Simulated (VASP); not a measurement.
# NaCrO2 (R-3m) in VASP: notebook, part 2 of 2

VASP 6.6.1. Earlier steps stand in the parts before.

**3. Single point, PBE, collinear spin, ferromagnetic start**

Contents of INCAR:

```
SYSTEM = NaCrO2
PREC = Accurate ; ENCUT = 520
EDIFF = 1E-6 ; ISMEAR = 0
SIGMA = 0.1 ; LREAL = .False.
LASPH = .True. ; NELM = 120
ALGO = Fast ; ISIF = 2
LWAVE = .False. ; LCHARG = .False.
ISPIN = 2 ; MAGMOM = 3 0 0 0
LORBIT = 11 ; LMAXMIX = 4
GGA = PE
```

Contents of KPOINTS:

```
Automatic mesh
0
Gamma
  10 10 10
  0 0 0
```

Contents of POSCAR:

```
NaCrO2
1.0
    1.4954021916      0.8633708579      5.2541103959
   -1.4954021916      0.8633708579      5.2541103959
    0.0000000000     -1.7267417157      5.2541103959
Cr Na O
1 1 2
Direct
    0.0000000000      0.0000000000      0.0000000000
    0.5000000000      0.5000000000      0.5000000000
    0.7328037200      0.7328037200      0.7328037200
    0.2671962800      0.2671962800      0.2671962800
```

Potentials or basis: VASP PAW PBE potentials, release 64 (Cr_pv, Na_pv, O).

The run is started by

```
$ cat potpaw_PBE.64/Cr_pv/POTCAR potpaw_PBE.64/Na_pv/POTCAR potpaw_PBE.64/O/POTCAR > POTCAR
$ mpirun -np 1 vasp_std > vasp.out
```

OUTCAR:

```text
SYSTEM = NaCrO2
   PREC = Accurate
   ENCUT = 520
   EDIFF = 1E-6
   ISMEAR = 0
   LREAL = .False.
   LASPH = .True.
   NELM = 120
   ISIF = 2
   ISPIN = 2
   LORBIT = 11
   GGA = PE

 ion  position               nearest neighbor table
   1  0.000  0.000  0.000-   3 2.02   4 2.02   3 2.02   3 2.02   4 2.02   4 2.02
   2  0.500  0.500  0.500-   4 2.34   3 2.34   4 2.34   4 2.34   3 2.34   3 2.34
   3  0.733  0.733  0.733-   1 2.02   1 2.02   1 2.02   2 2.34   2 2.34   2 2.34
   4  0.267  0.267  0.267-   1 2.02   1 2.02   1 2.02   2 2.34   2 2.34   2 2.34

  LATTYP: Found a trigonal (rhomboedric) cell.
 ALAT       =     5.5305798073
 COS(alpha) =     0.8537807022

  Lattice vectors:

 A1 = (   1.4954021916,   0.8633708579,   5.2541103959)
 A2 = (  -1.4954021916,   0.8633708579,   5.2541103959)
 A3 = (   0.0000000000,  -1.7267417157,   5.2541103959)

Analysis of symmetry for initial positions (statically):
=====================================================================
 Subroutine PRICEL returns:
 Original cell was already a primitive cell.

 Routine SETGRP: Setting up the symmetry group for a
 trigonal (rhombohedral) supercell.

 Subroutine GETGRP returns: Found 12 space group operations
 (whereof 12 operations were pure point group operations)
 out of a pool of 12 trial point group operations.

The static configuration has the point symmetry D_3d.

Analysis of symmetry for dynamics (positions and initial velocities):
=====================================================================
 Subroutine PRICEL returns:
 Original cell was already a primitive cell.

 Routine SETGRP: Setting up the symmetry group for a
 trigonal (rhombohedral) supercell.

 Subroutine GETGRP returns: Found 12 space group operations
 (whereof 12 operations were pure point group operations)
 out of a pool of 12 trial point group operations.

The dynamic configuration has the point symmetry D_3d.

Analysis of structural, dynamic, and magnetic symmetry:
[... 161 lines left out ...]
  ---------------------------------------------------
  free energy    TOTEN  =       -28.36964995 eV

  energy without entropy =      -28.36964995  energy(sigma->0) =      -28.36964995

 E-fermi :   6.2697     XC(G=0): -11.2919

 val. band max:        5.8087535688   @ k =   0.5000   0.3000   0.3000
 cond. band min:       7.1359756664   @ k =   0.5000   0.5000  -0.0000
 fundamental gap:      1.3272220976
 Fermi energy:         6.2697343383

 spin component 1

 k-point     1 :       0.0000    0.0000    0.0000
  band No.  band energies     occupation
      1     -38.4868      1.00000
      2     -38.4036      1.00000
      3     -38.4036      1.00000
      4     -17.5451      1.00000
      5     -17.3953      1.00000
      6     -17.3953      1.00000
[... 565 lines left out ...]
     20      12.1853      0.00000
     21      15.5242      0.00000

 [... further k-points ...]

 spin component 2

 k-point     1 :       0.0000    0.0000    0.0000
  band No.  band energies     occupation
      1     -35.5224      1.00000
      2     -35.5107      1.00000
      3     -35.5107      1.00000
      4     -17.5474      1.00000
      5     -17.3956      1.00000
      6     -17.3956      1.00000
[... 565 lines left out ...]
     20      12.4589      0.00000
     21      16.0149      0.00000

 [... further k-points ...]
[... 5 lines left out ...]
  --------------------------------------------------------------------------------------
  -------------------------------------------------------------------------------------
  Total        1.2626852      1.2626852      1.0929282     -0.0000000      0.0000000      0.0000000
  in kB       49.7049716     49.7049716     43.0225725     -0.0000000      0.0000000      0.0000000
  external PRESSURE =      47.4775053 kB  Pullay stress =       0.0000000 kB

 VOLUME and BASIS-vectors are now :
 -----------------------------------------------------------------------------
  energy-cutoff  :      520.00
  volume of cell :       40.70
      direct lattice vectors                 reciprocal lattice vectors
     1.495402192  0.863370858  5.254110396     0.334358210  0.193041803  0.063442392
    -1.495402192  0.863370858  5.254110396    -0.334358210  0.193041803  0.063442392
     0.000000000 -1.726741716  5.254110396     0.000000000 -0.386083605  0.063442392

 POSITION                                       TOTAL-FORCE (eV/Angst)
 -----------------------------------------------------------------------------------
      0.00000      0.00000      0.00000        -0.000000      0.000000      0.000000
      0.00000      0.00000      7.88117         0.000000     -0.000000      0.000000
      0.00000      0.00000     11.55069        -0.000000     -0.000000     -0.002672
      0.00000      0.00000      4.21164        -0.000000      0.000000      0.002672
 -----------------------------------------------------------------------------------
    total drift:                                0.000000      0.000000      0.000000

  FREE ENERGIE OF THE ION-ELECTRON SYSTEM (eV)
  ---------------------------------------------------
  free  energy   TOTEN  =       -28.3696499539 eV

  energy  without entropy=      -28.3696499539  energy(sigma->0) =      -28.36964995

 total charge

# of ion       s       p       d       tot
------------------------------------------
    1        0.293   6.336   4.078  10.707
    2        0.067   6.010   0.000   6.077
    3        1.553   3.489   0.000   5.042
    4        1.553   3.489   0.000   5.042
--------------------------------------------------
tot          3.467  19.324   4.078  26.869

 magnetization (x)

# of ion       s       p       d       tot
------------------------------------------
    1        0.031   0.028   2.775   2.834
    2        0.001  -0.001   0.000  -0.001
    3       -0.001   0.014   0.000   0.013
    4       -0.001   0.014   0.000   0.013
--------------------------------------------------
tot          0.030   0.055   2.775   2.860
```

OSZICAR:

```text
N       E                     dE             d eps       ncg     rms          rms(c)
DAV:   1     0.360694111230E+03    0.36069E+03   -0.17327E+04  9749   0.184E+03
DAV:   2    -0.103517748891E+01   -0.36173E+03   -0.33933E+03 10498   0.500E+02
DAV:   3    -0.331439943512E+02   -0.32109E+02   -0.31453E+02 11506   0.151E+02
DAV:   4    -0.339821677523E+02   -0.83817E+00   -0.83567E+00 11060   0.251E+01
DAV:   5    -0.340057298832E+02   -0.23562E-01   -0.23554E-01 12492   0.398E+00    0.221E+01
RMM:   6    -0.291831028616E+02    0.48226E+01   -0.29867E+01 11030   0.390E+01    0.170E+01
RMM:   7    -0.284022597287E+02    0.78084E+00   -0.39314E+00 10445   0.171E+01    0.982E+00
RMM:   8    -0.283838510267E+02    0.18409E-01   -0.44786E-01 13818   0.370E+00    0.478E+00
RMM:   9    -0.283682237549E+02    0.15627E-01   -0.13615E-01 11223   0.300E+00    0.117E+00
RMM:  10    -0.283685502188E+02   -0.32646E-03   -0.28293E-02 11735   0.160E+00    0.250E-01
RMM:  11    -0.283693010706E+02   -0.75085E-03   -0.56863E-03 14326   0.682E-01    0.158E-01
RMM:  12    -0.283694936794E+02   -0.19261E-03   -0.13392E-03 14044   0.299E-01    0.617E-02
RMM:  13    -0.283696106427E+02   -0.11696E-03   -0.44872E-04 13464   0.156E-01    0.375E-02
RMM:  14    -0.283696406088E+02   -0.29966E-04   -0.16391E-04 15057   0.855E-02    0.220E-02
RMM:  15    -0.283696475024E+02   -0.68936E-05   -0.65920E-05 14653   0.426E-02    0.179E-02
RMM:  16    -0.283696492952E+02   -0.17929E-05   -0.17995E-05 12238   0.206E-02    0.234E-02
RMM:  17    -0.283696499539E+02   -0.65869E-06   -0.71022E-06  9700   0.119E-02
   1 F= -.28369650E+02 E0= -.28369650E+02  d E =-.223394E-12  mag=     3.0000
```

stdout:

```text
POSCAR found type information on POSCAR CrNaO
 POSCAR found :  3 types and       4 ions
 scaLAPACK will be used
 LDA part: xc-table for (Slater+PW92), standard interpolation
 POSCAR, INCAR and KPOINTS ok, starting setup
 FFT: planning ... GRIDC
 FFT: planning ... GRID_SOFT
 FFT: planning ... GRID
 WAVECAR not read
 entering main loop
```

It took 7.8 min on 1 thread of Intel Xeon Platinum 8559C (Emerald Rapids), shared host; peak memory 0.42 GiB.

What came out:

```
Free energy                                           : -28.3696 eV
Pressure                                              : 4.7 GPa
Band gap on the k mesh                                : 1.33 eV, indirect (least direct gap 1.56 eV)
Net moment                                            : 3.00 μB per cell
Site moments                                          : Cr +2.83; Na -0.00; O +0.01 μB
Valence electrons inside the program's atomic spheres : Cr 10.71; Na 6.08; O 5.04
```

Forces in eV/Å, atoms in the order of the input:
```
Cr   0.000  0.000  0.000
Na   0.000  0.000  0.000
O    0.000  0.000 -0.003
O    0.000  0.000  0.003
```

Levels at points of the mesh, in eV from the valence-band top:
Spin up:
```tsv
k point	band 15	band 16	band 17	band 18	band 19	band 20
(0.00, 0.00, 0.00)	-1.20	-1.20	-0.23	2.67	2.67	3.23
(0.50, 0.00, 0.00)	-1.13	-0.47	-0.21	2.31	2.68	8.27
(0.50, 0.50, 0.00)	-1.31	-0.47	-0.23	2.46	2.69	6.66
(0.50, 0.50, 0.50)	-1.19	-1.19	-0.13	2.72	2.72	5.12
```
Spin down:
```csv
k point,band 10,band 11,band 12,band 13,band 14,band 15,band 16,band 17,band 18,band 19
"(0.00, 0.00, 0.00)",-4.67,-4.67,-2.62,-2.37,-2.37,1.91,1.91,2.69,3.59,3.98
"(0.50, 0.00, 0.00)",-5.22,-4.30,-4.19,-3.53,-3.43,1.56,2.87,2.90,3.81,4.08
"(0.50, 0.50, 0.00)",-5.29,-4.30,-3.89,-3.43,-3.23,1.33,2.87,2.93,3.91,4.09
"(0.50, 0.50, 0.50)",-4.63,-4.63,-3.90,-2.43,-2.43,1.92,1.92,2.64,4.03,4.03
```

Caveat: a cell with one magnetic atom can't hold antiferromagnetic order, which such compounds often take. A k mesh can miss the band edges.

**4. Single point, PBE, collinear spin, ferromagnetic start**

Contents of run.py:

```python
from ase.calculators.vasp import Vasp
from ase.dft.bandgap import bandgap
from ase.io import read

atoms = read('NaCrO2.cif', primitive_cell=True, subtrans_included=False)
atoms.set_initial_magnetic_moments([0.0, 3.0, 0.0, 0.0])
calc = Vasp(
    directory='calc',
    xc='pbe',
    pp='PBE',
    setups='materialsproject',
    prec='Accurate',
    encut=520,
    ediff=1e-06,
    ismear=0,
    sigma=0.1,
    lreal=False,
    lasph=True,
    nelm=150,
    algo='Normal',
    isif=2,
    lwave=False,
    lcharg=False,
    ispin=2,
    lorbit=11,
    lmaxmix=4,
    kpts=[10, 10, 10],
    gamma=True,
)
atoms.calc = calc

print('energy (eV):', atoms.get_potential_energy())
print('free energy (eV):', atoms.get_potential_energy(force_consistent=True))
print('forces (eV/A):')
print(atoms.get_forces())
print('stress (eV/A^3, Voigt):', atoms.get_stress())
print('Fermi level (eV):', calc.get_fermi_level())
print('moment (muB):', atoms.get_magnetic_moment())
print('site moments (muB):', atoms.get_magnetic_moments())
gap, top, bottom = bandgap(calc)
print('band gap (eV):', gap, 'from (spin, k, band)', top, 'to', bottom)
```

Contents of NaCrO2.cif:

```cif
data_NaCrO2
_cell_length_a 2.99080438
_cell_length_b 2.99080438
_cell_length_c 15.76233119
_cell_angle_alpha 90.00000000
_cell_angle_beta 90.00000000
_cell_angle_gamma 120.00000000
_space_group_name_H-M_alt 'R-3m'
_space_group_name_Hall '-R 3 2"'
_space_group_IT_number 166
loop_
_space_group_symop_operation_xyz
'x,y,z'
'-x,-y,-z'
'-y,x-y,z'
'y,-x+y,-z'
'-x+y,-x,z'
'x-y,x,-z'
'y,x,-z'
'-y,-x,z'
'x-y,-y,-z'
'-x+y,y,z'
'-x,-x+y,-z'
'x,x-y,z'
'x+2/3,y+1/3,z+1/3'
'-x+2/3,-y+1/3,-z+1/3'
'-y+2/3,x-y+1/3,z+1/3'
'y+2/3,-x+y+1/3,-z+1/3'
'-x+y+2/3,-x+1/3,z+1/3'
'x-y+2/3,x+1/3,-z+1/3'
'y+2/3,x+1/3,-z+1/3'
'-y+2/3,-x+1/3,z+1/3'
'x-y+2/3,-y+1/3,-z+1/3'
'-x+y+2/3,y+1/3,z+1/3'
'-x+2/3,-x+y+1/3,-z+1/3'
'x+2/3,x-y+1/3,z+1/3'
'x+1/3,y+2/3,z+2/3'
'-x+1/3,-y+2/3,-z+2/3'
'-y+1/3,x-y+2/3,z+2/3'
'y+1/3,-x+y+2/3,-z+2/3'
'-x+y+1/3,-x+2/3,z+2/3'
'x-y+1/3,x+2/3,-z+2/3'
'y+1/3,x+2/3,-z+2/3'
'-y+1/3,-x+2/3,z+2/3'
'x-y+1/3,-y+2/3,-z+2/3'
'-x+y+1/3,y+2/3,z+2/3'
'-x+1/3,-x+y+2/3,-z+2/3'
'x+1/3,x-y+2/3,z+2/3'
loop_
_atom_site_label
_atom_site_type_symbol
_atom_site_symmetry_multiplicity
_atom_site_Wyckoff_symbol
_atom_site_fract_x
_atom_site_fract_y
_atom_site_fract_z
_atom_site_occupancy
Cr1 Cr 3 a 0.0000000000 0.0000000000 0.0000000000 1
Na1 Na 3 b 0.6666666667 0.3333333333 0.8333333333 1
O1 O 6 c 0.0000000000 0.0000000000 0.7328037200 1
```

Potentials or basis: VASP PAW PBE potentials, release 64 (Na_pv, Cr_pv, O).

The run is started by

```
$ python run.py
```

Run time: 6.2 min. Hardware: 1 thread of Intel Xeon Platinum 8559C (Emerald Rapids), shared host; peak memory 0.41 GiB.

Results (log left out):

| Item | Value |
| --- | --- |
| Free energy | -28.3697 eV |
| Pressure | 4.7 GPa |
| Band gap on the k mesh | 1.33 eV, indirect (least direct gap 1.56 eV) |
| Net moment | 3.00 μB per cell |
| Site moments | Na -0.00; Cr +2.83; O +0.01 μB |
| Valence electrons inside the program's atomic spheres | Na 6.08; Cr 10.71; O 5.04 |

Forces in eV/Å, atoms in the order of the input:
```
Na   0.000  0.000  0.000
Cr   0.000  0.000  0.000
O    0.000  0.000 -0.002
O    0.000  0.000  0.002
```

Stress tensor (GPa, compression positive):
```
4.93 0.00 0.00
0.00 4.93 0.00
0.00 0.00 4.29
```

Levels at points of the mesh, in eV from the valence-band top:
Spin up:
```tsv
k point	band 14	band 15	band 16	band 17	band 18	band 19	band 20	band 21
(0.00, 0.00, 0.00)	-2.39	-1.20	-1.20	-0.23	2.67	2.67	3.23	5.52
(0.50, 0.00, 0.00)	-3.52	-1.13	-0.47	-0.21	2.31	2.68	5.52	8.27
(0.50, 0.50, 0.00)	-3.34	-1.31	-0.47	-0.23	2.46	2.69	5.52	6.66
(0.50, 0.50, 0.50)	-2.46	-1.19	-1.19	-0.13	2.72	2.72	5.11	5.51
```
Spin down:
```tsv
k point	band 11	band 12	band 13	band 14	band 15	band 16	band 17	band 18
(0.00, 0.00, 0.00)	-4.67	-2.62	-2.37	-2.37	1.91	1.91	2.69	3.59
(0.50, 0.00, 0.00)	-4.30	-4.19	-3.53	-3.43	1.56	2.87	2.90	3.81
(0.50, 0.50, 0.00)	-4.30	-3.89	-3.43	-3.23	1.33	2.87	2.93	3.90
(0.50, 0.50, 0.50)	-4.63	-3.90	-2.43	-2.43	1.92	1.92	2.64	4.03
```

Caveat: a cell with one magnetic atom can't hold antiferromagnetic order, which such compounds often take.

**5. Summary**

| potentials or basis | smearing | further INCAR settings | gap on the mesh (eV) | pressure (GPa) | moment (μB) |
| --- | --- | --- | --- | --- | --- |
| VASP PAW PBE potentials, release 64 (Cr_pv, Na_pv, O) | gaussian 0.03 eV | ALGO = Normal; EDIFF = 1e-06 | 1.33 | 4.7 | 3.00 |
| VASP PAW PBE potentials, release 64 (Cr_pv, Na_pv, O) | gaussian 0.1 eV | ALGO = Fast; EDIFF = 1e-06 | 1.33 | 4.7 | 3.00 |
| VASP PAW PBE potentials, release 64 (Na_pv, Cr_pv, O) | gaussian 0.1 eV | ALGO = Normal; EDIFF = 1.00e-06 | 1.33 | 4.7 | 3.00 |

Alike in all rows: task single point; level PBE; spin collinear, ferromagnetic start; cell as given; k mesh 10 × 10 × 10; cutoff (eV) 520.

Caveats: a cell with one magnetic atom can't hold antiferromagnetic order, which such compounds often take.

Total energies depend on the potentials used, so only differences within one code and one set of settings carry meaning.
